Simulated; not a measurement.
The system is SrMn2As2.

```
CELL_PARAMETERS angstrom
4.07631 0.00000 0.00000
-2.03815 3.53019 0.00000
0.00000 0.00000 7.35147
ATOMIC_POSITIONS crystal
Sr 0.00000 0.00000 0.00000
As 0.33333 0.66667 0.28204
As 0.66667 0.33333 0.71796
Mn 0.33333 0.66667 0.61232
Mn 0.66667 0.33333 0.38768
```

The cell is a database's computed one.

Program: an electronic-structure code. Alike in all runs: task single point; level PBEsol; potentials or basis built-in PAW; cell as given; k mesh 6 × 6 × 3; cutoff (eV) 420; smearing fermi-dirac 0.05 eV.

Question: Order these runs on this cell by their pressure, lowest first.
A. spin collinear, ferromagnetic start; fixed moment (μB) 10.0
B. spin collinear, ferromagnetic start; fixed moment (μB) 6.0
C. spin collinear, program default start; fixed moment (μB) 0.0
D. spin collinear, ferromagnetic start; fixed moment (μB) 12.0
E. spin collinear, ferromagnetic start; fixed moment (μB) 8.0

Answer: C (-11.4 GPa), B (-3.7 GPa), E (2.2 GPa), A (9.1 GPa), D (14.9 GPa).

Caveats: the total moment is fixed, so each spin has its own Fermi level; the PAW data sets come from PBE, with cores solved anew for the run's functional, which leaves a small shift of forces and pressure; the thresholds are loose for stress.

Time and hardware: 5 timed runs behind this (PBEsol single point; inputs of 5 atoms) took 5.5 to 14 s of wall time each (median 12 s), on one thread of Intel Xeon at 2.3 GHz. Launch command: `dft run input.yaml --threads 1 --pin off --max-ram 3584MiB --backend cpu --events-out ev --progress --plain --runs-dir out`. The hosts were shared, and the program was a development build.
